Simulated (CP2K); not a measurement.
# NbTe (P1) in CP2K: convergence with rel cutoff ry

Aim: find how far rel cutoff ry must go before the results for NbTe settle, at RPBE. This setting moves, with any that are tied to it; all else stays.

All numbers are computed with CP2K 2026.2; they aren't measurements. Logs are shortened: lines on timing, memory, paths and dates and some standing lists are left out, and cuts for length are marked.

## 1. The cell of the first run

The typed cell holds 2 atoms: a = 3.703 Å, b = 3.703 Å, c = 3.694 Å, α = 90.00°, β = 90.00°, γ = 120.00°.

The cell comes from a database or a generator and needn't be the stable form of this composition.

The cell isn't the ideal one: atoms moved at random, drawn with an rms of 0.05 Å.

## 2. With rel cutoff ry 20

Input file nbte_converge.inp:

```
&GLOBAL
  PROJECT nbte_converge
  RUN_TYPE ENERGY_FORCE
  PRINT_LEVEL LOW
&END GLOBAL
&FORCE_EVAL
  METHOD QS
  STRESS_TENSOR ANALYTICAL
  &DFT
    BASIS_SET_FILE_NAME BASIS_MOLOPT_UZH
    POTENTIAL_FILE_NAME POTENTIAL_UZH
    &MGRID
      CUTOFF 450
      REL_CUTOFF 20
      NGRIDS 4
    &END MGRID
    &QS
      METHOD GPW
      EPS_DEFAULT 1.0E-10
    &END QS
    &KPOINTS
      SCHEME MONKHORST-PACK 6 6 6
      GAMMA_CENTERED T
      SYMMETRY T
      SYMMETRY_BACKEND SPGLIB
    &END KPOINTS
    &SCF
      SCF_GUESS ATOMIC
      EPS_SCF 1.0E-6
      MAX_SCF 100
      ADDED_MOS 13
      CHOLESKY OFF
      EPS_EIGVAL 1.0E-7
      &DIAGONALIZATION ON
        ALGORITHM STANDARD
      &END DIAGONALIZATION
      &MIXING ON
        METHOD BROYDEN_MIXING
        ALPHA 0.4
        BETA 1.5
        NBUFFER 8
      &END MIXING
      &SMEAR ON
        METHOD FERMI_DIRAC
        ELECTRONIC_TEMPERATURE 580.23
      &END SMEAR
    &END SCF
    &XC
      &XC_FUNCTIONAL
        &GGA_X_RPBE
        &END GGA_X_RPBE
        &GGA_C_PBE
        &END GGA_C_PBE
      &END XC_FUNCTIONAL
    &END XC
    &PRINT
      &KPOINTS ON
      &END KPOINTS
      &MULLIKEN ON
      &END MULLIKEN
      &MO ON
        ENERGIES T
        OCCUPATION_NUMBERS T
        &EACH
          QS_SCF 0
        &END EACH
        ADD_LAST NUMERIC
      &END MO
    &END PRINT
  &END DFT
  &SUBSYS
    &CELL
      A 3.7029743866 0.0000000000 0.0000000000
      B -1.8514871933 3.2068698884 0.0000000000
      C 0.0000000000 0.0000000000 3.6942110000
      PERIODIC XYZ
    &END CELL
    &COORD
      Te  1.8252553227 1.0794131632 0.0404405278
      Nb  -0.0022514084 0.0079273824 1.8769879728
    &END COORD
    &KIND Te
      BASIS_SET TZVP-MOLOPT-PBE-GTH-q6
      POTENTIAL GTH-PBE-q6
    &END KIND
    &KIND Nb
      BASIS_SET TZVP-MOLOPT-PBE-GTH-q13
      POTENTIAL GTH-PBE-q13
    &END KIND
    &PRINT
      &ATOMIC_COORDINATES ON
      &END ATOMIC_COORDINATES
      &CELL ON
      &END CELL
    &END PRINT
  &END SUBSYS
  &PRINT
    &FORCES ON
    &END FORCES
    &STRESS_TENSOR ON
    &END STRESS_TENSOR
  &END PRINT
&END FORCE_EVAL
```

Potentials or basis: POTENTIAL_UZH Te GTH-PBE-q6, Nb GTH-PBE-q13; TZVP-MOLOPT-PBE-GTH basis.

Launch:

```bash
> OMP_NUM_THREADS=1 cp2k.psmp -i nbte_converge.inp -o nbte_converge.out
```

nbte_converge.out:

```text

 CP2K| version string:                                       CP2K version 2026.2
 CP2K| Input file name                                         nbte_converge.inp

 GLOBAL| Force Environment number                                              1
 GLOBAL| Basis set file name                                    BASIS_MOLOPT_UZH
 GLOBAL| Potential file name                                       POTENTIAL_UZH
 GLOBAL| MM Potential file name                                     MM_POTENTIAL
 GLOBAL| Coordinate file name                                      __STD_INPUT__
 GLOBAL| Method name                                                        CP2K
 GLOBAL| Project name                                              nbte_converge
 GLOBAL| Run type                                                   ENERGY_FORCE
 GLOBAL| FFT library                                                       FFTW3
 GLOBAL| Diagonalization library                                       ScaLAPACK
 GLOBAL| Cholesky decomposition library                                ScaLAPACK
 GLOBAL| DGEMM library                                                      BLAS
 GLOBAL| Direct generalized diagonalization requested                          F
 GLOBAL| Matrix multiplication library                                 ScaLAPACK
 GLOBAL| Global print level                                                  LOW
 GLOBAL| Total number of message passing processes                             1
 GLOBAL| Number of threads for this process                                    1
 GLOBAL| CPU model name            Intel(R) Xeon(R) Platinum 8375C CPU @ 2.90GHz

 CELL| Volume [angstrom^3]:                                            43.868597
 CELL| Vector a [angstrom]:       3.703     0.000     0.000   |a| =     3.702974
 CELL| Vector b [angstrom]:      -1.851     3.207     0.000   |b| =     3.702974
 CELL| Vector c [angstrom]:       0.000     0.000     3.694   |c| =     3.694211
 CELL| Angle (b,c), alpha [degree]:                                    90.000000
 CELL| Angle (a,c), beta  [degree]:                                    90.000000
 CELL| Angle (a,b), gamma [degree]:                                   120.000000
 CELL| Numerically orthorhombic:                                              NO
 CELL| Periodicity                                                           XYZ

[... 160 lines left out ...]

  Total energy:                                               -64.85208328233739
  Total energy (extrapolated to T->0):                        -64.85184395330222

 MO| EIGENVALUES AND OCCUPATION NUMBERS FOR K POINT 1
 MO|
 MO|  Index      Eigenvalue [a.u.]        Eigenvalue [eV]             Occupation
 MO|      1              -1.627746             -44.293220               2.000000
 MO|      2              -0.769865             -20.949092               2.000000
 MO|      3              -0.759565             -20.668814               2.000000
 MO|      4              -0.752183             -20.467946               2.000000
 MO|      5              -0.034374              -0.935360               2.000000
 MO|      6               0.190743               5.190391               2.000000
[... 392 lines left out ...]
 MO|     22               1.096822              29.846039               0.000000
 MO|     23               1.234602              33.595219               0.000000
 MO| Sum:                                                              19.791383
 MO| E(Fermi):            0.419754 a.u.         11.422086 eV

 [... the levels of further k-points ...]

 !-----------------------------------------------------------------------------!
                     Mulliken Population Analysis

 #  Atom  Element  Kind  Atomic population                           Net charge
       1     Te       1          5.892413                              0.107587
       2     Nb       2         13.107587                             -0.107587
 # Total charge                             19.000000                 -0.000000

 !-----------------------------------------------------------------------------!

 ENERGY| Total FORCE_EVAL ( QS ) energy [hartree]            -64.852082814446149

 FORCES| Atomic forces [hartree/bohr]
 FORCES|   Atom     x               y               z               |f|
 FORCES|      1  5.22259534E-03 -7.73783183E-04 -1.86484356E-03   5.59927531E-03
 FORCES|      2  4.17989186E-05 -2.69087941E-03  7.31976115E-02   7.32470676E-02
 FORCES| Sum     5.26439425E-03 -3.46466260E-03  7.13327679E-02
 FORCES| Total atomic force                                       7.16106243E-02

 STRESS| Analytical stress tensor [bar]
 STRESS|                        x                   y                   z
 STRESS|      x        3.37495844317E+05  -1.34862745000E+05   1.96159449100E+02
 STRESS|      y       -1.34862745000E+05   1.76315866225E+05  -3.73973863880E+02
 STRESS|      z        1.96159449100E+02  -3.73973863880E+02   1.73897553282E+05
 STRESS| 1/3 Trace                                             2.29236421274E+05
 STRESS| Determinant                                           7.18504963072E+15

 STRESS| Eigenvectors and eigenvalues of the analytical stress tensor [bar]
 STRESS|                        1                   2                   3
 STRESS| Eigenvalues   9.97978425417E+04   1.73897732384E+05   4.14013688898E+05
 STRESS|      x           0.493471356841     -0.002807975779      0.869757515202
 STRESS|      y           0.869756582965     -0.001951771289     -0.493477129133
 STRESS|      z           0.003083239572      0.999994152913      0.001479112192
```

Wall time 36 s (1 thread of Intel Xeon Platinum 8375C at 2.90GHz (Ice Lake), shared host); peak memory 0.35 GiB.

What came out:

* Free energy: -1764.7149 eV
* Band gap on the k mesh: none (metal or under the smearing width)
* Mulliken charges: Te +0.11; Nb -0.11 e

## 3. With rel cutoff ry 30

Changes to nbte_converge.inp since step 2:

```diff
@@ -13,3 +13,3 @@
       CUTOFF 450
-      REL_CUTOFF 20
+      REL_CUTOFF 30
       NGRIDS 4
```

Potentials or basis: POTENTIAL_UZH Te GTH-PBE-q6, Nb GTH-PBE-q13; TZVP-MOLOPT-PBE-GTH basis.

Launch:

```bash
> OMP_NUM_THREADS=1 cp2k.psmp -i nbte_converge.inp -o nbte_converge.out
```

It took 38 s on 1 thread of Intel Xeon Platinum 8375C at 2.90GHz (Ice Lake), shared host; peak memory 0.35 GiB.

Results:

* Free energy: -1763.6865 eV
* Pressure: 3.3 GPa
* Largest force: 0.265 eV/Å
* Band gap on the k mesh: none (metal or under the smearing width)
* Mulliken charges: Te +0.11; Nb -0.11 e

## 4. With rel cutoff ry 40

Changes to nbte_converge.inp since step 3:

```diff
@@ -13,3 +13,3 @@
       CUTOFF 450
-      REL_CUTOFF 30
+      REL_CUTOFF 40
       NGRIDS 4
```

Launch:

```bash
> OMP_NUM_THREADS=1 cp2k.psmp -i nbte_converge.inp -o nbte_converge.out
```

It took 43 s on 1 thread of Intel Xeon Platinum 8375C at 2.90GHz (Ice Lake), shared host; peak memory 0.34 GiB.

Results:

| Quantity | Value |
| --- | --- |
| Free energy | -1763.6861 eV |
| Pressure | 3.3 GPa |
| Band gap on the k mesh | none (metal or under the smearing width) |
| Mulliken charges | Te +0.11; Nb -0.11 e |

## 5. With rel cutoff ry 50

Changes to nbte_converge.inp since step 4:

```diff
@@ -13,3 +13,3 @@
       CUTOFF 450
-      REL_CUTOFF 40
+      REL_CUTOFF 50
       NGRIDS 4
```

Launch:

```bash
> OMP_NUM_THREADS=1 cp2k.psmp -i nbte_converge.inp -o nbte_converge.out
```

Wall time 40 s (1 thread of Intel Xeon Platinum 8375C at 2.90GHz (Ice Lake), shared host); peak memory 0.35 GiB.

Results:

| Quantity | Value |
| --- | --- |
| Free energy | -1763.6865 eV |
| Pressure | 3.3 GPa |
| Largest force | 0.266 eV/Å |
| Band gap on the k mesh | none (metal or under the smearing width) |
| Mulliken charges | Te +0.11; Nb -0.11 e |

## 6. With rel cutoff ry 60

Changes to nbte_converge.inp since step 5:

```diff
@@ -13,3 +13,3 @@
       CUTOFF 450
-      REL_CUTOFF 50
+      REL_CUTOFF 60
       NGRIDS 4
```

Potentials or basis: POTENTIAL_UZH Te GTH-PBE-q6, Nb GTH-PBE-q13; TZVP-MOLOPT-PBE-GTH basis.

Launch:

```bash
> OMP_NUM_THREADS=1 cp2k.psmp -i nbte_converge.inp -o nbte_converge.out
```

Run time: 42 s. Hardware: 1 thread of Intel Xeon Platinum 8375C at 2.90GHz (Ice Lake), shared host; peak memory 0.35 GiB.

It converged, with:

| Quantity | Value |
| --- | --- |
| Free energy | -1763.6864 eV |
| Pressure | 3.3 GPa |
| Largest force | 0.267 eV/Å |
| Band gap on the k mesh | none (metal or under the smearing width) |
| Mulliken charges | Te +0.11; Nb -0.11 e |

## 7. With rel cutoff ry 80

Changes to nbte_converge.inp since step 6:

```diff
@@ -13,3 +13,3 @@
       CUTOFF 450
-      REL_CUTOFF 60
+      REL_CUTOFF 80
       NGRIDS 4
```

Launch:

```bash
> OMP_NUM_THREADS=1 cp2k.psmp -i nbte_converge.inp -o nbte_converge.out
```

Wall time 50 s (1 thread of Intel Xeon Platinum 8375C at 2.90GHz (Ice Lake), shared host); peak memory 0.35 GiB.

Results (log left out):

- Free energy: -1763.6864 eV
- Pressure: 3.3 GPa
- Largest force: 0.267 eV/Å
- Band gap on the k mesh: none (metal or under the smearing width)
- Mulliken charges: Te +0.11; Nb -0.11 e

## 8. With rel cutoff ry 100

Changes to nbte_converge.inp since step 7:

```diff
@@ -13,3 +13,3 @@
       CUTOFF 450
-      REL_CUTOFF 80
+      REL_CUTOFF 100
       NGRIDS 4
```

Launch:

```bash
> OMP_NUM_THREADS=1 cp2k.psmp -i nbte_converge.inp -o nbte_converge.out
```

Run time: 59 s. Hardware: 1 thread of Intel Xeon Platinum 8375C at 2.90GHz (Ice Lake), shared host; peak memory 0.35 GiB.

The run converged. Its results:

- Free energy: -1763.6864 eV
- Pressure: 3.3 GPa
- Largest force: 0.267 eV/Å
- Band gap on the k mesh: none (metal or under the smearing width)
- Mulliken charges: Te +0.11; Nb -0.11 e

## 9. The series at a glance

```tsv
rel cutoff ry	energy less the tightest run, at zero smearing (meV/atom)	SCF cycles	CPU time (s)	peak memory (GiB)
20	-514.84	14	36	0.35
30	-0.01	14	37	0.35
40	0.16	15	43	0.34
50	-0.01	14	40	0.35
60	0.00	14	41	0.35
80	0.00	14	49	0.35
100	0.00	14	59	0.35
```

Against the tightest run, the energy stays within 1 meV/atom from 30 on. The tightest run that finished is the yardstick and may itself not be fully converged.

Caveats: the potentials were made for another functional, which shifts forces and pressure; the basis of atomic orbitals isn't converged, which shifts pressures, moduli and gaps.
